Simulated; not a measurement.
A first try at a relaxation of the ions of SbAs, space group R3m, using the Python package of the program (0.2.0).

The script, `sbas.py`:
```python
# -*- coding: utf-8 -*-
"""Ionic relaxation of SbAs."""

from collections import defaultdict
from pathlib import Path

import dft
from ase import Atoms
from ase.data import atomic_numbers
import numpy as np
import spglib


def main():
    atoms = Atoms(
        ["Sb", "As"],
        scaled_positions=[
            [0.229098, 0.229098, 0.229098],
            [0.7709, 0.7709, 0.7709],
        ],
        cell=[
            [2.032714, 1.173588, 3.716594],
            [-2.032714, 1.173588, 3.716594],
            [0.0, -2.347176, 3.716594],
        ],
        pbc=True,
    )
    # break the symmetry with a seeded rattle
    atoms.rattle(stdev=0.025, seed=86)
    sbas = dft.Crystal.from_ase(atoms)

    base = (
        sbas.calculation()
        .functional("PBEsol")
        .kpoints(6, 6, 6)
        .occupations("Fixed")
        .scf(tolerance=1e-07)
        .relax(force_tolerance=0.01)
        .density_of_states(energy_step=0.05, method="smearing", broadening_width=0.2, projected=True)
    )
    steps = []


    def follow(event):
        if event["event"] != "relax_step":
            return
        row = event["data"]
        steps.append(row)
        print(f"step {row['step']:3d}  E = {row['lagrangian_ev']:.5f} eV  largest force component = {row['allowed_force_max_ev_ang']:.4f} eV/A")


    result = base.session().plan(threads=1).execute(on_event=follow)
    r = result.report

    first, last = steps[0], steps[-1]
    symbols = [site.symbol for site in result.lattice.sites]
    print(f"energy gained {first['lagrangian_ev'] - last['lagrangian_ev']:.4f} eV in {len(steps) - 1} steps")

    print("relaxed fractional positions")
    for site in result.lattice.sites:
        print(f"  {site.symbol:2s}", " ".join(f"{v % 1:8.5f}" for v in np.round(site.position_frac, 5)))

    moved = np.linalg.norm(np.array(last["positions_ang"]) - np.array(first["positions_ang"]), axis=1)
    print("displacement by atom (A):", " ".join(f"{s}:{d:.3f}" for s, d in zip(symbols, moved)))

    fractions = [site.position_frac for site in result.lattice.sites]
    numbers = [atomic_numbers[s] for s in symbols]
    for tolerance in (1e-3, 1e-2, 1e-1):
        print(f"space group at {tolerance} A:", spglib.get_spacegroup((result.lattice.cell_ang, fractions, numbers), symprec=tolerance))

    n_atoms = len(r["lattice"]["sites"])
    print("F =", round(r["free_energy_ev"], 4), "eV for", n_atoms, "atoms")
    print("E(sigma -> 0) =", round(r["energy_sigma0_ev"], 4), "eV, TS =", round(r["entropy_ts_ev"], 5), "eV")
    print("closed by", r["closed_by"], "after", r["n_iterations"], "iterations")

    lines = ["| quantity | value |", "|---|---|"]
    lines.append(f"| free energy per atom | {r['free_energy_ev'] / len(result.lattice.sites):.4f} eV |")
    lines.append(f"| Fermi level | {r['fermi_energy_ev']:.3f} eV |")
    lines.append(f"| volume per atom | {r['setup']['cell_volume_ang3'] / len(result.lattice.sites):.3f} A^3 |")
    lines.append(f"| valence electrons | {r['n_electrons']:g} |")
    Path("summary.md").write_text("\n".join(lines) + "\n")

    dos = result.density_of_states()
    energy = np.asarray(dos.energies_ev) - dos.fermi_ev
    projected = result.projected_density_of_states()
    by_shell = defaultdict(float)
    for site in projected.sites:
        for shell in site.shells:
            for part in shell.curves:
                by_shell[f"{site.species} {'spdf'[shell.l]}"] += np.sum(part.g_bin_mean_per_ev, axis=0)
    print("E - E_F  " + " ".join(f"{name:>7s}" for name in by_shell))
    for e in np.arange(-6, 6 + 0.1, 1.0):
        print(f"{e:7.1f}  " + " ".join(f"{np.interp(e, energy, curve):7.3f}" for curve in by_shell.values()))


if __name__ == "__main__":
    main()
```

```console
$ python sbas.py
DeckWarning: basis.ecutwfc = 420 eV, auto-derived from the records' recommended cutoffs: set by Sb (normal level)
RunWarning: iter 1: σ=0 fill of 15 bands saw a band overlap (occupied 9.7109 eV > unoccupied 9.5381 eV) — on an unconverged iterate often a transient of an unconverged empty band; one that stands at the close is told there (band_overlap_at_count); if the run [...]
step   1  E = -11221.12731 eV  largest force component = 0.1953 eV/A
step   2  E = -11221.12697 eV  largest force component = 0.2662 eV/A
step   3  E = -11221.13222 eV  largest force component = 0.0297 eV/A
step   4  E = -11221.13235 eV  largest force component = 0.0002 eV/A
RunWarning: the bands overlap at the fill by count (15 filled at each k-point of a channel): the highest filled level, 9.677870 eV at k-index 63, stands 0.1286 eV over the lowest empty one, 9.549247 eV at k-index 3, so that a fill of the lowest levels lies [...]
energy gained 0.0050 eV in 3 steps
relaxed fractional positions
  Sb  0.22503  0.23253  0.22830
  As  0.76622  0.77372  0.76951
displacement by atom (A): Sb:0.023 As:0.023
space group at 0.001 A: R3m (160)
space group at 0.01 A: R3m (160)
space group at 0.1 A: R3m (160)
F = -11221.1324 eV for 2 atoms
E(sigma -> 0) = -11221.1324 eV, TS = 0.0 eV
closed by deck_thresholds after 3 iterations
E - E_F     Sb s    Sb p    Sb d    As s    As p    As d
   -6.0    0.001   0.000   0.000   0.000   0.000   0.000
   -5.0    0.022   0.386   0.000   0.015   0.390   0.000
   -4.0    0.015   0.295   0.001   0.013   0.328   0.000
   -3.0    0.059   0.643   0.001   0.048   0.809   0.000
   -2.0    0.080   0.603   0.001   0.049   0.797   0.000
   -1.0    0.094   0.424   0.001   0.057   0.447   0.000
    0.0    0.024   0.071   0.000   0.016   0.100   0.000
    1.0    0.062   0.531   0.001   0.056   0.391   0.000
    2.0    0.063   0.666   0.001   0.042   0.555   0.000
    3.0    0.022   0.617   0.000   0.009   0.474   0.000
    4.0    0.014   0.501   0.000   0.019   0.439   0.000
    5.0    0.002   0.106   0.000   0.002   0.091   0.000
    6.0    0.004   0.135   0.000   0.004   0.119   0.000
```
(Warnings from the package without file and line, shortened, repeats left out.)

No error stopped it. What is wrong with the input all the same?

The fault: fixed occupations, though the bands overlap at this level of theory. Mended:

```diff
--- before
+++ after
@@ -35,3 +35,3 @@
         .kpoints(6, 6, 6)
-        .occupations("Fixed")
+        .occupations("fermi_dirac", width=0.05)
         .scf(tolerance=1e-07)
```

With that change:

Output of `python sbas.py`:
```text
DeckWarning: basis.ecutwfc = 420 eV, auto-derived from the records' recommended cutoffs: set by Sb (normal level)
step   1  E = -11221.13302 eV  largest force component = 0.1859 eV/A
step   2  E = -11221.13317 eV  largest force component = 0.2479 eV/A
step   3  E = -11221.13784 eV  largest force component = 0.0237 eV/A
step   4  E = -11221.13792 eV  largest force component = 0.0003 eV/A
energy gained 0.0049 eV in 3 steps
relaxed fractional positions
  Sb  0.22507  0.23257  0.22836
  As  0.76618  0.77369  0.76945
displacement by atom (A): Sb:0.023 As:0.023
space group at 0.001 A: R3m (160)
space group at 0.01 A: R3m (160)
space group at 0.1 A: R3m (160)
F = -11221.1379 eV for 2 atoms
E(sigma -> 0) = -11221.1368 eV, TS = 0.00228 eV
closed by deck_thresholds after 6 iterations
E - E_F     Sb s    Sb p    Sb d    As s    As p    As d
   -6.0    0.000   0.000   0.000   0.000   0.000   0.000
   -5.0    0.022   0.379   0.000   0.015   0.384   0.000
   -4.0    0.016   0.302   0.001   0.014   0.335   0.000
   -3.0    0.059   0.644   0.001   0.049   0.814   0.000
   -2.0    0.082   0.605   0.001   0.050   0.795   0.000
   -1.0    0.094   0.422   0.001   0.057   0.447   0.000
    0.0    0.024   0.071   0.000   0.016   0.098   0.000
    1.0    0.063   0.532   0.001   0.055   0.395   0.000
    2.0    0.061   0.668   0.001   0.041   0.554   0.000
    3.0    0.023   0.627   0.001   0.009   0.482   0.000
    4.0    0.014   0.493   0.000   0.018   0.432   0.000
    5.0    0.002   0.107   0.000   0.002   0.092   0.000
    6.0    0.004   0.136   0.000   0.004   0.119   0.000
```
(Warnings from the package without file and line.)

It writes `summary.md`:
```text
| quantity | value |
|---|---|
| free energy per atom | -5610.5690 eV |
| Fermi level | 9.683 eV |
| volume per atom | 26.599 A^3 |
| valence electrons | 30 |
```

Total energies depend on the potentials; only differences at equal settings carry meaning. The mesh is modest for a metal, so energies can be off by several to tens of meV an atom and pressures by half a GPa or more; differences at equal mesh fare better. Projections exist only for the shells that the potentials hold, some of them semicore, and samples at single energies can miss narrow peaks. Energies along a relaxation are free energies. A last row that repeats the one before re-solves the same geometry more tightly. Semilocal functionals can close the gap of narrow semiconductors, so an overlap this small needn't be real. This cell is a computed structure, which may not be the phase found in nature. The computed bands are complete only to about 4.6 eV above the Fermi level; beyond that the density of states is undercounted. Timing: 29 s on 1 thread of AMD EPYC 7R43 64-Core Processor (Zen 3), with other jobs on the host, peak memory 0.53 GiB.
